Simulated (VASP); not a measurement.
# GaP (F-43m) in VASP: a series of runs

One crystal, GaP, is run at these levels: PBE; tasks: single point.

Program: VASP 6.6.1. These are calculated values, not measurements. Logs are shortened: lines on timing, memory, paths and dates and some standing lists are left out, and cuts for length are marked.

## 1. The structure

The structure is cubic, space group F-43m (No. 216). Conventional cell: a = 5.451 Å, b = 5.451 Å, c = 5.451 Å, α = 90.00°, β = 90.00°, γ = 90.00°. Ga (site symmetry -43m) is surrounded by 4 P at 2.36 Å. P (site symmetry -43m) has 4 Ga at 2.36 Å as nearest neighbours.

## 2. Single point, PBE

File INCAR:

```
  PREC = Accurate
  ENCUT = 900
  EDIFF = 1E-7
  ISMEAR = 0
  SIGMA = 0.05
  LREAL = F
  LASPH = T
  NELM = 100
  ALGO = Normal
  ISIF = 2
  LWAVE = F
  LCHARG = F
  GGA = PE
  ADDGRID = F
```

File KPOINTS:

```
regular mesh
0
Gamma
  9 9 9
```

File POSCAR:

```
GaP
1.0
    0.0000000000      2.7252500000      2.7252500000
    2.7252500000      0.0000000000      2.7252500000
    2.7252500000      2.7252500000      0.0000000000
Ga P
1 1
Direct
    0.0000000000      0.0000000000      0.0000000000
    0.7500000000      0.7500000000      0.7500000000
```

Potentials or basis: VASP PAW PBE potentials, release 64 (Ga_h, P_h).

Launch:

```
$ cat potpaw_PBE.64/Ga_h/POTCAR potpaw_PBE.64/P_h/POTCAR > POTCAR
$ mpirun -np 1 vasp_std > vasp.out
```

OUTCAR:

```text
PREC = Accurate
   ENCUT = 900
   EDIFF = 1E-7
   ISMEAR = 0
   LREAL = F
   LASPH = T
   NELM = 100
   ISIF = 2
   GGA = PE

 Found     35 irreducible k-points:

 Following reciprocal coordinates:
            Coordinates               Weight
  0.000000  0.000000  0.000000      1.000000
  0.111111  0.000000  0.000000      8.000000
  0.222222  0.000000  0.000000      8.000000
  0.333333  0.000000  0.000000      8.000000
  0.444444  0.000000  0.000000      8.000000
  0.111111  0.111111  0.000000      6.000000
   k-points           NKPTS =     35   k-points in BZ     NKDIM =     35   number of bands    NBANDS=     13
   number of dos      NEDOS =    301   number of ions     NIONS =      2
   total plane-waves  NPLWV =  64000
   dimension x,y,z NGX =    40 NGY =   40 NGZ =   40
   dimension x,y,z NGXF=    80 NGYF=   80 NGZF=   80
   ions per type =               1   1
   NGX,Y,Z   is equivalent  to a cutoff of  17.25, 17.25, 17.25 a.u.
   NGXF,Y,Z  is equivalent  to a cutoff of  34.51, 34.51, 34.51 a.u.
 SYSTEM =  unknown system
   PREC   = accura    normal or accurate (medium, high low for compatibility)
   ISTART =      0    job   : 0-new  1-cont  2-samecut
   ICHARG =      2    charge: 1-file 2-atom 10-const
   ISPIN  =      1    spin polarized calculation?
   LNONCOLLINEAR =      F non collinear calculations
   LSORBIT =      F    spin-orbit coupling
   LASPH  =      T    aspherical Exc in radial PAW
   ENCUT  =  900.0 eV  66.15 Ry    8.13 a.u.   9.43  9.43  9.43*2*pi/ulx,y,z
   NELM   =    100;   NELMIN=  2; NELMDL= -5     # of ELM steps
   EDIFF  = 0.1E-06   stopping-criterion for ELM
   LREAL  =      F    real-space projection
   EDIFFG = 0.1E-05   stopping-criterion for IOM
   NSW    =      0    number of steps for IOM
   IBRION =     -1    ionic relax: 0-MD 1-quasi-New 2-CG
   NFREE  =      0    steps in history (QN), initial steepest desc. (CG)
   ISIF   =      2    stress and relaxation
   ISYM   =      2    0-nonsym 1-usesym 2-fastsym
   POTIM  = 0.5000    time-step for ionic-motion
   TEBEG  =    0.0;   TEEND  =   0.0 temperature during run
   PSTRESS=    0.0 pullay stress
   NELECT =      18.0000    total number of electrons
   NUPDOWN=      -1.0000    fix difference up-down
   EMIN   =  10.00;   EMAX   =-10.00  energy-range for DOS
   EFERMI =   0.00;   METHOD = LEGACY
   ISMEAR =     0;   SIGMA  =   0.05  broadening in eV -4-tet -1-fermi 0-gaus
   EFERMI_NEDOS =   21; number of points for ismear=-14 and -15
   IALGO  =     38    algorithm
   IMIX   =      4    mixing-type and parameters
     AMIX     =   0.40;   BMIX     =  1.00
     AMIX_MAG =   1.60;   BMIX_MAG =  1.00
  volume/ion in A,a.u.               =      20.24       136.59
  Fermi-wavevector in a.u.,A,eV,Ry     =   1.249538  2.361284 21.243377  1.561344
  Thomas-Fermi vector in A             =   2.383574
   LORBIT       =      0    0 simple, 1 ext, 2 COOP (PROOUT), +10 PAW based schemes
   GGA     = PE    functional components
   LHFCALC =     F    Hartree Fock is set to
   AEXX    =    0.0000 exact exchange contribution
   IVDW    =     0    specifies the selected vdW correction
   LEPSILON=     F    determine dielectric tensor
   LRPA    =     F    only Hartree local field effects (RPA)
 non-spin polarized calculation
 Gauss-broadening in eV      SIGMA  =   0.05
  energy-cutoff  :      900.00
  volume of cell :       40.48
 maximum number of plane-waves:      2509
 NGX is ok and might be reduce to    40
   NGX = 19   NGY = 19   NGZ = 19

 number of electron      18.0000006 magnetization

 Free energy of the ion-electron system (eV)
  ---------------------------------------------------
  ext. energy  EPLUGINS =         0.00000000
  ---------------------------------------------------
  free energy    TOTEN  =        -9.11760384 eV

  energy without entropy =       -9.11760384  energy(sigma->0) =       -9.11760384

 E-fermi :   5.8782     XC(G=0):  -9.8249

 val. band max:        5.6053575236   @ k =   0.0000   0.0000   0.0000
 cond. band min:       7.2044761662   @ k =   0.4444   0.4444   0.0000
 fundamental gap:      1.5991186426
 Fermi energy:         5.8781778710

 k-point     1 :       0.0000    0.0000    0.0000
  band No.  band energies     occupation
      1      -8.9199      2.00000
      2      -8.9199      2.00000
      3      -8.9199      2.00000
      4      -8.8207      2.00000
      5      -8.8207      2.00000
      6      -6.8901      2.00000
      7       5.6054      2.00000
      8       5.6054      2.00000
      9       5.6054      2.00000
     10       7.4333      0.00000
     11       9.4924      0.00000
     12       9.4924      0.00000
     13       9.4924      0.00000

 k-point     2 :       0.1111    0.0000    0.0000
  band No.  band energies     occupation
      1      -8.9312      2.00000
      2      -8.9162      2.00000
      3      -8.9162      2.00000
      4      -8.8208      2.00000
      5      -8.8208      2.00000
      6      -6.7295      2.00000
      7       4.2260      2.00000
      8       5.4186      2.00000
      9       5.4186      2.00000
     10       8.0359      0.00000
     11       9.7779      0.00000
     12       9.7779      0.00000
     13       9.9223      0.00000

 k-point     3 :       0.2222    0.0000    0.0000
  band No.  band energies     occupation
      1      -8.9575      2.00000
      2      -8.9074      2.00000
      3      -8.9074      2.00000
      4      -8.8199      2.00000
      5      -8.8199      2.00000
      6      -6.2684      2.00000
      7       2.2152      2.00000
      8       5.0372      2.00000
      9       5.0372      2.00000
     10       7.8579      0.00000
     11      10.2700      0.00000
     12      10.2700      0.00000
     13      11.5027      0.00000

 k-point     4 :       0.3333    0.0000    0.0000
  band No.  band energies     occupation
      1      -8.9844      2.00000
      2      -8.8995      2.00000
      3      -8.8995      2.00000
      4      -8.8170      2.00000
      5      -8.8170      2.00000
      6      -5.5856      2.00000
      7       0.3981      2.00000
      8       4.6980      2.00000
      9       4.6980      2.00000
     10       7.5060      0.00000
     11      10.4186      0.00000
     12      10.4186      0.00000
     13      13.2042      0.00000

 k-point     5 :       0.4444    0.0000    0.0000
  band No.  band energies     occupation
      1      -9.0007      2.00000
      2      -8.8956      2.00000
      3      -8.8956      2.00000
      4      -8.8137      2.00000
      5      -8.8137      2.00000
      6      -4.9377      2.00000
      7      -0.8384      2.00000
      8       4.5104      2.00000
      9       4.5104      2.00000
     10       7.3053      0.00000
     11      10.3407      0.00000
     12      10.3407      0.00000
     13      13.8661      0.00000

 k-point     6 :       0.1111    0.1111    0.0000
  band No.  band energies     occupation
      1      -8.9385      2.00000
      2      -8.9126      2.00000
      3      -8.9126      2.00000
      4      -8.8239      2.00000
      5      -8.8181      2.00000
      6      -6.6762      2.00000
      7       4.2886      2.00000
      8       5.0707      2.00000
      9       5.0707      2.00000
     10       8.5266      0.00000
     11       9.0862      0.00000
     12      10.2613      0.00000
     13      10.2613      0.00000

 [... further k-points ...]
[... 5 lines left out ...]
  --------------------------------------------------------------------------------------
  -------------------------------------------------------------------------------------
  Total        0.6246896      0.6246896      0.6246896      0.0000000     -0.0000000      0.0000000
  in kB       24.7244051     24.7244051     24.7244051      0.0000000     -0.0000000      0.0000000
  external PRESSURE =      24.7244051 kB  Pullay stress =       0.0000000 kB

 VOLUME and BASIS-vectors are now :
 -----------------------------------------------------------------------------
  energy-cutoff  :      900.00
  volume of cell :       40.48
      direct lattice vectors                 reciprocal lattice vectors
     0.000000000  2.725250000  2.725250000    -0.183469406  0.183469406  0.183469406
     2.725250000  0.000000000  2.725250000     0.183469406 -0.183469406  0.183469406
     2.725250000  2.725250000  0.000000000     0.183469406  0.183469406 -0.183469406

 POSITION                                       TOTAL-FORCE (eV/Angst)
 -----------------------------------------------------------------------------------
      0.00000      0.00000      0.00000        -0.000000     -0.000000     -0.000000
      4.08788      4.08788      4.08788         0.000000      0.000000      0.000000
 -----------------------------------------------------------------------------------
    total drift:                               -0.000000     -0.000000     -0.000000

  FREE ENERGIE OF THE ION-ELECTRON SYSTEM (eV)
  ---------------------------------------------------
  free  energy   TOTEN  =        -9.1176038424 eV

  energy  without entropy=       -9.1176038424  energy(sigma->0) =       -9.11760384
```

It took 31 s on 1 thread of Intel Xeon Platinum 8488C (Sapphire Rapids), shared host; peak memory 0.24 GiB.

The run converged, but some of its settings lie outside the range that counts as converged, so its numbers aren't taken as properties of the crystal.

What came out:

* Free energy: -9.1176 eV
* Pressure: 2.5 GPa
* Band gap on the k mesh: 1.60 eV, indirect (least direct gap 1.83 eV)

Caveat: an odd mesh through Γ misses points on the zone boundary, where band edges often lie.

## 3. Single point, PBE

INCAR is that of step 2.

KPOINTS is that of step 2.

File POSCAR:

```
GaP
1.0
    0.0000000000      2.7252500000      2.7252500000
    2.7252500000      0.0000000000      2.7252500000
    2.7252500000      2.7252500000      0.0000000000
Ga P
1 1
Direct
    0.0157400000      0.0045280000      0.0066030000
    0.7279940000      0.7735060000      0.7539700000
```

Potentials or basis: VASP PAW PBE potentials, release 64 (Ga_h, P_h).

Launch:

```
$ cat potpaw_PBE.64/Ga_h/POTCAR potpaw_PBE.64/P_h/POTCAR > POTCAR
$ mpirun -np 1 vasp_std > vasp.out
```

OUTCAR:

```text
PREC = Accurate
   ENCUT = 900
   EDIFF = 1E-7
   ISMEAR = 0
   LREAL = F
   LASPH = T
   NELM = 100
   ISIF = 2
   GGA = PE

 Found    365 irreducible k-points:

 Following reciprocal coordinates:
            Coordinates               Weight
  0.000000  0.000000  0.000000      1.000000
  0.111111  0.000000  0.000000      2.000000
  0.000000  0.111111  0.000000      2.000000
  0.000000  0.000000  0.111111      2.000000
  0.111111  0.111111  0.111111      2.000000
  0.222222  0.000000  0.000000      2.000000
[... 164 lines left out ...]
      8       5.0319      2.00000
      9       5.2513      2.00000
     10       8.0782      0.00000
     11      10.2357      0.00000
     12      10.4614      0.00000
     13      11.4515      0.00000

 [... further k-points ...]
[... 5 lines left out ...]
  --------------------------------------------------------------------------------------
  -------------------------------------------------------------------------------------
  Total        0.8364592      0.7184704      0.8284365     -0.5281385      0.4913121     -0.9338160
  in kB       33.1059707     28.4361263     32.7884428    -20.9030371     19.4454949    -36.9592251
  external PRESSURE =      31.4435133 kB  Pullay stress =       0.0000000 kB

 VOLUME and BASIS-vectors are now :
 -----------------------------------------------------------------------------
  energy-cutoff  :      900.00
  volume of cell :       40.48
      direct lattice vectors                 reciprocal lattice vectors
     0.000000000  2.725250000  2.725250000    -0.183469406  0.183469406  0.183469406
     2.725250000  0.000000000  2.725250000     0.183469406 -0.183469406  0.183469406
     2.725250000  2.725250000  0.000000000     0.183469406  0.183469406 -0.183469406

 POSITION                                       TOTAL-FORCE (eV/Angst)
 -----------------------------------------------------------------------------------
      0.03033      0.06089      0.05524         0.635036     -1.178892     -0.680174
      4.16275      4.03872      4.09196        -0.635036      1.178892      0.680174
 -----------------------------------------------------------------------------------
    total drift:                                0.000003     -0.000150     -0.000625

  FREE ENERGIE OF THE ION-ELECTRON SYSTEM (eV)
  ---------------------------------------------------
  free  energy   TOTEN  =        -9.0253375527 eV

  energy  without entropy=       -9.0253375527  energy(sigma->0) =       -9.02533755
```

stdout:

```text
POSCAR found type information on POSCAR GaP
 POSCAR found :  2 types and       2 ions
 scaLAPACK will be used
 LDA part: xc-table for (Slater+PW92), standard interpolation
 POSCAR, INCAR and KPOINTS ok, starting setup
 FFT: planning ... GRIDC
 FFT: planning ... GRID_SOFT
 FFT: planning ... GRID
 WAVECAR not read
 entering main loop
```

Run time: 4.5 min. Hardware: 1 thread of Intel Xeon Platinum 8488C (Sapphire Rapids), shared host; peak memory 0.6 GiB.

The run converged, but some of its settings lie outside the range that counts as converged, so its numbers aren't taken as properties of the crystal.

Results:

- Free energy: -9.0253 eV
- Pressure: 3.1 GPa
- Largest force: 1.502 eV/Å
- Band gap on the k mesh: 1.14 eV, indirect (least direct gap 1.52 eV)

Caveat: an odd mesh through Γ misses points on the zone boundary, where band edges often lie.

## 4. Single point, PBE

INCAR is that of step 3.

File KPOINTS:

```
regular mesh
0
Gamma
  10 10 10
```

File POSCAR:

```
GaP
1.0
    0.0000000000      2.7252500000      2.7252500000
    2.7252500000      0.0000000000      2.7252500000
    2.7252500000      2.7252500000      0.0000000000
Ga P
1 1
Direct
    0.0000000000      0.0000000000      0.0000000000
    0.7500000000      0.7500000000      0.7500000000
```

Launch:

```
$ cat potpaw_PBE.64/Ga_h/POTCAR potpaw_PBE.64/P_h/POTCAR > POTCAR
$ mpirun -np 1 vasp_std > vasp.out
```

It took 39 s on 1 thread of Intel Xeon Platinum 8488C (Sapphire Rapids), shared host; peak memory 0.26 GiB.

The run converged, but some of its settings lie outside the range that counts as converged, so its numbers aren't taken as properties of the crystal.

Results:

```
Free energy            : -9.1182 eV
Pressure               : 2.5 GPa
Band gap on the k mesh : 1.61 eV, indirect (least direct gap 1.83 eV)
```

## 5. Single point, PBE

INCAR is that of step 4.

KPOINTS is that of step 4.

File POSCAR:

```
GaP
1.0
    0.0000000000      2.7252500000      2.7252500000
    2.7252500000      0.0000000000      2.7252500000
    2.7252500000      2.7252500000      0.0000000000
Ga P
1 1
Direct
    0.0157400000      0.0045280000      0.0066030000
    0.7279940000      0.7735060000      0.7539700000
```

Launch:

```
$ cat potpaw_PBE.64/Ga_h/POTCAR potpaw_PBE.64/P_h/POTCAR > POTCAR
$ mpirun -np 1 vasp_std > vasp.out
```

Wall time 5.4 min (1 thread of Intel Xeon Platinum 8488C (Sapphire Rapids), shared host); peak memory 0.75 GiB.

These settings aren't checked as converged: the numbers below hold their error.

What came out:

```
Free energy            : -9.0259 eV
Pressure               : 3.1 GPa
Largest force          : 1.502 eV/Å
Band gap on the k mesh : 1.12 eV, indirect (least direct gap 1.52 eV)
```
